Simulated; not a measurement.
Clean, relaxed (110) surface of CaF$_{2}$, space group Fm-3m (No. 225) (top face towards +c; held atoms: 1, 2, 3, 4, 5, 6, 7, 8, 9, 10, 11, 12):

```
CELL_PARAMETERS angstrom
7.73478 0.00000 0.00000
0.00000 5.46932 0.00000
0.00000 0.00000 21.80109
ATOMIC_POSITIONS crystal
Ca 0.25000 0.50000 0.36695
Ca 0.75000 0.50000 0.36695
F 0.50000 0.75000 0.36695
F 0.00000 0.75000 0.36695
F 0.50000 0.25000 0.36695
F 0.00000 0.25000 0.36695
Ca 0.50000 0.00000 0.45565
Ca 0.00000 0.00000 0.45565
F 0.75000 0.25000 0.45565
F 0.25000 0.25000 0.45565
F 0.75000 0.75000 0.45565
F 0.25000 0.75000 0.45565
Ca 0.75000 0.50000 0.54877
Ca 0.25000 0.50000 0.54877
F 0.00000 0.74877 0.54443
F 0.50000 0.74877 0.54443
F 0.00000 0.25123 0.54443
F 0.50000 0.25123 0.54443
Ca 0.00000 0.00000 0.62668
Ca 0.50000 0.00000 0.62668
F 0.25000 0.23827 0.63481
F 0.75000 0.23827 0.63481
F 0.25000 0.76173 0.63481
F 0.75000 0.76173 0.63481
```

Theory: DFT PBE+D3(BJ), scalar-relativistic, plane waves, PAW. Cutoff 420 eV; k points 2×3×1 on the computed 26-atom cell (Γ-centred); Gaussian smearing, width 0.05 eV; no spin polarisation. A dipole correction removes the field between periodic images along c.

I2 is put on the top face, one molecule per 42.3 Å², and relaxed from 3 starts; the cell is lengthened along c to keep the vacuum. E_ads is per molecule, from the clean relaxed slab and the free relaxed molecule; negative means bound; no zero-point or thermal terms, forces under 0.04 eV/Å, and the free molecule is spin-polarised where open-shell. Heights count from the highest slab atom. Δp counts per cell along +c.

```csv
start,E_ads (eV),molecule,lowest atom's height (Å),shortest contact,Δp (e·Å)
"random tilt, lowest atom I over a bridge F-Ca site",-0.69,whole,2.07,I–F 2.61 Å,-0.236
"upright, lowest atom I over a top F site",-0.62,whole,2.55,I–F 2.56 Å,-0.262
"flat, lowest atom I over a top F site",-0.48,whole,3.20,I–F 3.55 Å,+0.091
```

Each end is the local minimum that its start leads to.

Wall-clock times, where recorded: PBE+D3(BJ) cell relaxation (3 atoms), 1.7 s; PBE+D3(BJ) single point (3 runs, 2 to 26 atoms), 3.7 to 21 s each; PBE+D3(BJ) relaxation (4 runs, 24 to 26 atoms), 1.8 to 12 min each. They ran on 4 threads of Arm Neoverse V2 or Intel Xeon 6975P-C (Granite Rapids). Launch command: `dft run input.yaml --threads 4 --pin off --max-ram 10240MiB --backend cpu --events-out ev --progress --plain --runs-dir out`. Each time covers all that its run computed. The hosts were shared, so the times are rough. The program was a development build.
